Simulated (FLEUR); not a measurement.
# SbAs (R3m) in FLEUR: notebook

One crystal, SbAs, is run at these levels: PBEsol; tasks: single point.

Everything below comes from runs of FLEUR MaX-R8.1 (later development tree). Logs are shortened: lines on timing, memory, paths and dates and some standing lists are left out, and cuts for length are marked.

## Step 1: Starting point

The structure is trigonal, space group R3m (No. 160). Conventional cell: a = 4.065 Å, b = 4.065 Å, c = 11.150 Å, α = 90.00°, β = 90.00°, γ = 120.00°. Sb (site symmetry 3m) is surrounded by 3 As at 2.73 Å. As (site symmetry 3m) is surrounded by 3 Sb at 2.73 Å.

The cell is a database's computed one.

## Step 2: Single point, PBEsol

Input file inp.xml:

```xml
<?xml version="1.0" encoding="UTF-8" standalone="no"?>
<fleurInput fleurInputVersion="0.39">
   <comment>
      SbAs                                                                                                
   </comment>
   <calculationSetup>
      <cutoffs Kmax="4.36" Gmax="13.5" GmaxXC="13.5" numbands="0"/>
      <scfLoop itmax="60" minDistance="0.00001" maxIterBroyd="15" imix="Anderson" alpha="0.05" precondParam="0.0" spinf="2.0" sdNocoIR="T"/>
      <coreElectrons ctail="T" frcor="F" kcrel="0" coretail_lmax="0"/>
      <xcFunctional name="PBEs" relativisticCorrections="F"/>
      <magnetism jspins="1"/>
      <soc l_soc="F" theta="0.0" phi="0.0" spav="F"/>
      <expertModes spex="0" secvar="F"/>
      <geometryOptimization l_f="T" forcealpha="1.0" forcemix="BFGS" epsdisp="0.0005" epsforce="0.0002"/>
      <ldaU l_linMix="F" mixParam="0.05" spinf="1.0"/>
   </calculationSetup>
   <cell>
      <bzIntegration valenceElectrons="42.0" mode="hist" fermiSmearingEnergy="0.00183747">
         <kPointListSelection listName="default-1"/>
         <!-- k-points included here -->
         <xi:include xmlns:xi="http://www.w3.org/2001/XInclude" href="kpts.xml"> </xi:include>
      </bzIntegration>
      <!-- symmetry operations included here -->
      <xi:include xmlns:xi="http://www.w3.org/2001/XInclude" href="sym.xml"> </xi:include>
      <bulkLattice scale="1.0">
         <bravaisMatrix>
            <row-1>    3.8412729799977785     2.2177599890996036     7.0233453432494493</row-1>
            <row-2>   -3.8412729799977785     2.2177599890996036     7.0233453432494493</row-2>
            <row-3>    0.0000000000000000    -4.4355199780102339     7.0233453432494493</row-3>
         </bravaisMatrix>
      </bulkLattice>
   </cell>
   <atomSpecies>
      <species name="Antimony (Sb)" element="Sb" atomicNumber="51">
         <mtSphere radius="2.38" gridPoints="813" logIncrement="0.016"/>
         <atomicCutoffs lmax="10" lnonsphr="10"/>
         <electronConfig flipSpins="F">
            <coreConfig>(1s1/2) (2s1/2) (2p1/2) (2p3/2) (3s1/2) (3p1/2) (3p3/2) (4s1/2) (3d3/2) (3d5/2)</coreConfig>
            <valenceConfig>(4p1/2) (4p3/2) (5s1/2) (4d3/2) (4d5/2) (5p1/2) (5p3/2)</valenceConfig>
            <stateOccupation state="(5p1/2)" spinUp="0.500000" spinDown="0.500000"/>
            <stateOccupation state="(5p3/2)" spinUp="1.000000" spinDown="1.000000"/>
         </electronConfig>
         <energyParameters s="5" p="5" d="5" f="4"/>
         <lo type="SCLO" l="1" n="4" eDeriv="0"/>
         <lo type="SCLO" l="1" n="4" eDeriv="1"/>
         <lo type="SCLO" l="2" n="4" eDeriv="0"/>
         <lo type="SCLO" l="2" n="4" eDeriv="1"/>
         <lo type="SCLO" l="0" n="5" eDeriv="2"/>
         <lo type="SCLO" l="3" n="4" eDeriv="2"/>
      </species>
      <species name="Arsenic (As)" element="As" atomicNumber="33">
         <mtSphere radius="2.25" gridPoints="767" logIncrement="0.016"/>
         <atomicCutoffs lmax="9" lnonsphr="9"/>
         <electronConfig flipSpins="F">
            <coreConfig>(1s1/2) (2s1/2) (2p1/2) (2p3/2) (3s1/2)</coreConfig>
            <valenceConfig>(3p1/2) (3p3/2) (4s1/2) (3d3/2) (3d5/2) (4p1/2) (4p3/2)</valenceConfig>
            <stateOccupation state="(4p1/2)" spinUp="0.500000" spinDown="0.500000"/>
            <stateOccupation state="(4p3/2)" spinUp="1.000000" spinDown="1.000000"/>
         </electronConfig>
         <energyParameters s="4" p="4" d="3" f="4"/>
         <lo type="SCLO" l="1" n="3" eDeriv="0"/>
         <lo type="SCLO" l="1" n="3" eDeriv="1"/>
         <lo type="HELO" l="2" n="4" eDeriv="0"/>
         <lo type="HELO" l="2" n="4" eDeriv="1"/>
         <lo type="SCLO" l="0" n="4" eDeriv="2"/>
         <lo type="SCLO" l="3" n="4" eDeriv="2"/>
      </species>
   </atomSpecies>
   <atomGroups>
      <atomGroup species="Antimony (Sb)">
         <relPos label="                   1">-.2290984100 -.2290984100 -.2290984100</relPos>
         <force calculate="T" relaxXYZ="TTT"/>
      </atomGroup>
      <atomGroup species="Arsenic (As)">
         <relPos label="                   2">.2291004100 .2291004100 .2291004100</relPos>
         <force calculate="T" relaxXYZ="TTT"/>
      </atomGroup>
   </atomGroups>
   <output dos="F" band="F" slice="F">
      <checks vchk="F" cdinf="F"/>
      <bandDOS minEnergy="-.5*Htr" maxEnergy="0.5*Htr" sigma="0.015" storeEVData="T"/>
      <vacuumDOS vacdos="F" integ="F" star="F" nstars="0" locx1="0.0" locy1="0.0" locx2="0.0" locy2="0.0" nstm="0" tworkf="0.0"/>
      <unfoldingBand unfoldBand="F" supercellX="1" supercellY="1" supercellZ="1"/>
      <plotting iplot="0" polar="F">
         <plot TwoD="T" vec1="  1.0  0.0  0.0" vec2="  0.0  1.0  0.0" vec3="  0.0  0.0  1.0" zero="  0.0  0.0  0.0" file="plot"/>
      </plotting>
      <chargeDensitySlicing numkpt="0" minEigenval="0.0" maxEigenval="0.0" nnne="0" pallst="F"/>
      <specialOutput eonly="F"/>
      <moessbauerParams electricFieldGradient="T" isomerShift="T" coreHyperfine="T" valenceHyperfine="T"/>
      <magneticCircularDichroism mcd="F" energyLo="-10.0" energyUp="0.0"/>
   </output>
  <!-- We include the file relax.xml here to enable relaxations (see documentation) -->
  <xi:include xmlns:xi="http://www.w3.org/2001/XInclude" href="relax.xml"> <xi:fallback/> </xi:include>
</fleurInput>
```

Input file crystal.txt:

```
SbAs
&input cartesian=F /
2.0327141219  1.1735880455  3.7165943000
-2.0327141219  1.1735880455  3.7165943000
0.0000000000  -2.3471760909  3.7165943000
1.8897261246
1.0 1.0 1.0

2
51 0.7709015900  0.7709015900  0.7709015900
33 0.2291004100  0.2291004100  0.2291004100

&kpt div1=8 div2=8 div3=8 gamma=T /
```

Potentials or basis: all-electron, FLAPW.

Run with:

```
inpgen -f crystal.txt -profile fastHighL
# inp.xml edited to the form shown
fleur_MPI
```

Standard output:

```text
Welcome to FLEUR        (www.flapw.de)
      MaX-Release 8.1          (www.max-centre.eu)

 ========== k-point set info ==========
 Selected k-point list: default-1
 k-point list type: mesh
 8 x 8 x 8
 Number of k points: 65

 ------------Calculation Setup---------------------------
 Number of MPI-tasks      :            1
 Number of PE/node        :            1
 Number of OMP-threads    :            1
 Most efficient MPI parallelization for:
           1           5          13          65
 Additional eigenvalue parallelization possible
 Number of basis functions:          604
 Approximate size of matrices (H+S) per k-point:         0.011 GB
 --------------------------------------------------------
 Iteration:     1   Distance:       5.23567482 me/bohr^3
 Iteration:     2   Distance:       4.85355565 me/bohr^3
 Iteration:     3   Distance:       2.36086696 me/bohr^3
 Iteration:     4   Distance:       0.85847517 me/bohr^3
 Iteration:     5   Distance:       0.69851174 me/bohr^3
 Iteration:     6   Distance:       0.10219850 me/bohr^3
 Iteration:     7   Distance:       0.05680055 me/bohr^3
 Iteration:     8   Distance:       0.02348923 me/bohr^3
 Iteration:     9   Distance:       0.00447566 me/bohr^3
 Iteration:    10   Distance:       0.00406978 me/bohr^3
 Iteration:    11   Distance:       0.00048391 me/bohr^3
 Iteration:    12   Distance:       0.00011004 me/bohr^3
 Iteration:    13   Distance:       0.00010719 me/bohr^3
 Iteration:    14   Distance:       0.00002637 me/bohr^3
 Iteration:    15   Distance:       0.00000467 me/bohr^3
 Reset of history

 ********************************************************************
 Run finished successfully
 Stop message:
   Structural relaxation: new displacements generated
 ********************************************************************
```

out.xml (last iteration):

```text
<iteration numberForCurrentRun="   16" overallNumber="   16">
         <energyParameters units="Htr">
            <atomicEP atomType="1" spin="1" branch="5s" branchLowest="-5.04" branchHighest="0.84" value="-0.1451829306"/>
            <atomicEP atomType="1" spin="1" branch="5p" branchLowest="-3.31" branchHighest="1.57" value="0.0814790490"/>
            <atomicEP atomType="1" spin="1" branch="5d" branchLowest="-0.77" branchHighest="2.87" value="0.2839271355"/>
            <atomicEP atomType="1" spin="1" branch="4f" branchLowest="-9.99" branchHighest="1.82" value="0.4337317183"/>
            <loAtomicEP atomType="1" spin="1" branch="4p" branchLowest="-27.12" branchHighest="-3.31" value="-3.3288387091"/>
            <loAtomicEP atomType="1" spin="1" branch="4p" branchLowest="-27.12" branchHighest="-3.31" value="-3.3288387091"/>
            <loAtomicEP atomType="1" spin="1" branch="4d" branchLowest="-18.53" branchHighest="-0.77" value="-0.8148244146"/>
            <loAtomicEP atomType="1" spin="1" branch="4d" branchLowest="-18.53" branchHighest="-0.77" value="-0.8148244146"/>
            <loAtomicEP atomType="1" spin="1" branch="5s" branchLowest="-5.04" branchHighest="0.84" value="-0.1451829306"/>
            <loAtomicEP atomType="1" spin="1" branch="4f" branchLowest="-9.99" branchHighest="1.82" value="0.4337335956"/>
            <atomicEP atomType="2" spin="1" branch="4s" branchLowest="-6.54" branchHighest="0.62" value="-0.1729367214"/>
            <atomicEP atomType="2" spin="1" branch="4p" branchLowest="-4.47" branchHighest="1.30" value="0.1005157264"/>
            <atomicEP atomType="2" spin="1" branch="3d" branchLowest="-9.99" branchHighest="-1.05" value="-1.0501417885"/>
            <atomicEP atomType="2" spin="1" branch="4f" branchLowest="-9.99" branchHighest="3.33" value="0.4921228590"/>
            <loAtomicEP atomType="2" spin="1" branch="3p" branchLowest="-47.43" branchHighest="-4.47" value="-4.4719737428"/>
            <loAtomicEP atomType="2" spin="1" branch="3p" branchLowest="-47.43" branchHighest="-4.47" value="-4.4719737428"/>
            <heloAtomicEP atomType="2" spin="1" branch="4d" branchLowest="1.84" branchHighest="1.84" value="1.8439145809"/>
            <heloAtomicEP atomType="2" spin="1" branch="4d" branchLowest="1.84" branchHighest="1.84" value="1.8439145809"/>
            <loAtomicEP atomType="2" spin="1" branch="4s" branchLowest="-6.54" branchHighest="0.62" value="-0.1729367214"/>
            <loAtomicEP atomType="2" spin="1" branch="4f" branchLowest="-9.99" branchHighest="3.33" value="0.4921251223"/>
         </energyParameters>
         <eigenvalues>
            <eigenvaluesAt spin="1" ikpt="1" k_x="0.00000000" k_y="0.00000000" k_z="0.00000000">
                      -4.4695587909       -4.4695587909       -4.4690558855       -3.3191981202       -3.3191981202
                      -3.3182008064       -1.0609406980       -1.0609406980       -1.0604901466       -1.0604901466
                      -1.0602619317       -0.8174168529       -0.8174168529       -0.8163442860       -0.8163442860
                      -0.8160819103       -0.2386946286        0.0571129172        0.1781642269        0.1949121983
                       0.1949121983        0.3293824302        0.3652907485        0.3652907485        0.4834864231
                       0.4834864231        0.4898947199        0.5365605055        0.5523904665        0.5523904665
                       0.5598939798        0.9733948894        0.9733948894
            </eigenvaluesAt>
            <eigenvaluesAt spin="1" ikpt="2" k_x="0.00000000" k_y="0.00000000" k_z="0.12500000">
                      -4.4695588501       -4.4695587418       -4.4690557775       -3.3191983820       -3.3191981130
                      -3.3182006377       -1.0609396024       -1.0609350600       -1.0604879854       -1.0604874252
                      -1.0602568917       -0.8174308692       -0.8173719824       -0.8163603430       -0.8163560665
                      -0.8160480336       -0.2321035578        0.0352593916        0.1796067329        0.1914487525
[... 45 lines left out ...]
         </coreStates>
         <coreStates atomType="     2" atomicNumber=" 33" spin="1" kinEnergy="   1994.3592548575" eigValSum="  -1265.6063306773" lostElectrons=" 0.000020">
            <state n="1" l="0" j="0.5" energy="-429.7823762226" weight="1.0000000000"/>
            <state n="2" l="0" j="0.5" energy="-54.1417642998" weight="1.0000000000"/>
            <state n="2" l="1" j="0.5" energy="-48.3398974916" weight="1.0000000000"/>
            <state n="2" l="1" j="1.5" energy="-46.9977640302" weight="2.0000000000"/>
            <state n="3" l="0" j="0.5" energy="-6.5435992642" weight="1.0000000000"/>
         </coreStates>
         <allElectronCharges>
            <spinDependentCharge spin="1" total="84.0000000" interstitial="4.6713349" mtSpheres="79.3286651"/>
            <totalCharge value="83.9999999940"/>
         </allElectronCharges>
         <moessbauerParams unitsHFF="kG" unitsIS="e/bohr^3" unitsEFG="Htr/bohr^2">
            <coreIsomerShift atomType="1" isTotal="212344.78535">
               <shell n="1" l="0" isomerShift="184705.06252"/>
               <shell n="2" l="0" isomerShift="21815.90166"/>
               <shell n="2" l="1" isomerShift="549.68452"/>
               <shell n="3" l="0" isomerShift="4273.89558"/>
               <shell n="3" l="1" isomerShift="116.57323"/>
               <shell n="4" l="0" isomerShift="883.66782"/>
               <shell n="3" l="2" isomerShift="0.00002"/>
            </coreIsomerShift>
            <coreIsomerShift atomType="2" isTotal="35690.37415">
               <shell n="1" l="0" isomerShift="31914.05086"/>
               <shell n="2" l="0" isomerShift="3241.12499"/>
               <shell n="2" l="1" isomerShift="30.52321"/>
               <shell n="3" l="0" isomerShift="504.67509"/>
            </coreIsomerShift>
            <isomerShift atomType="1" nucleusRadius="0.0001171" averageDensity="212444.57857"/>
            <isomerShift atomType="2" nucleusRadius="0.0000996" averageDensity="35735.31221"/>
            <electricFieldGradient atomType="1" VXX="0.41945" VYY="0.41945" VZZ="-0.83889" asymParam="0.00000">
            </electricFieldGradient>
            <electricFieldGradient atomType="2" VXX="0.12928" VYY="0.12928" VZZ="-0.25855" asymParam="0.00000">
            </electricFieldGradient>
         </moessbauerParams>
         <totalEnergy                                    value="    -8740.2727338465" units="Htr">
            <sumOfEigenvalues                            value="    -5226.9039087898">
               <coreElectrons value="-5161.8606169251"/>
               <valenceElectrons value="-65.0432918647"/>
            </sumOfEigenvalues>
            <densityCoulombPotentialIntegral value="-14044.7649682801"/>
            <densityEffectivePotentialIntegral value="-14373.3828878914"/>
            <chargeDenXCDenIntegral value="-250.1060019665"/>
            <FockExchangeEnergyValence value="0.0000000000"/>
            <FockExchangeEnergyCore value="0.0000000000"/>
            <atomTypeDependentContributions atomType="1">
               <electronNucleiInteractionDifferentMTs value="7848.2612482910"/>
               <MadelungTerm value="-31.4459471588"/>
            </atomTypeDependentContributions>
            <atomTypeDependentContributions atomType="2">
               <electronNucleiInteractionDifferentMTs value="2716.9965828463"/>
               <MadelungTerm value="-17.5594485455"/>
            </atomTypeDependentContributions>
            <tkbTimesEntropy value="0.0000634231"/>
            <freeEnergy value="-8740.2727972696"/>
            <extrapolationTo0K value="-8740.2727655581"/>
         </totalEnergy>
         <totalForcesOnRepresentativeAtoms units="Htr/bohr">
            <forceTotal atomType="1" x="0.000000" y="0.000000" z="-4.827112" F_x="0.00000000" F_y="0.00000000" F_z="-0.00197556"/>
            <forceTotal atomType="2" x="0.000000" y="0.000000" z="4.827154" F_x="0.00000000" F_y="0.00000000" F_z="0.00197233"/>
         </totalForcesOnRepresentativeAtoms>
      </iteration>
```

Run time: 5.9 min. Hardware: 1 thread of Intel Xeon Platinum 8259CL at 2.50GHz (Skylake/Cascade Lake), shared host; peak memory 0.11 GiB.

Results:

| Item | Value |
| --- | --- |
| Free energy | -237834.9390 eV |
| Largest force | 0.102 eV/Å |
| Band gap on the k mesh | none (metal or under the smearing width) |
| Valence electrons inside the program's atomic spheres | Sb 18.34; As 18.99 (radii Sb 2.38, As 2.25 bohr) |

Forces in eV/Å, atoms in the order of the input:
```
Sb   0.000  0.000 -0.102
As   0.000  0.000  0.101
```

Core levels (eV from the Fermi level):
| atom | levels |
| --- | --- |
| 1 Sb | 1s1/2 -30266.1, 2s1/2 -4601.2, 2p1/2 -4305.0, 2p3/2 -4053.4, 3s1/2 -898.7, 3p1/2 -777.6, 3p3/2 -731.2, 4s1/2 -144.5, 3d3/2 -517.1, 3d5/2 -507.5 |
| 2 As | 1s1/2 -11702.2, 2s1/2 -1480.5, 2p1/2 -1322.6, 2p3/2 -1286.1, 3s1/2 -185.2 |

(Continued in part 2 of 2.)
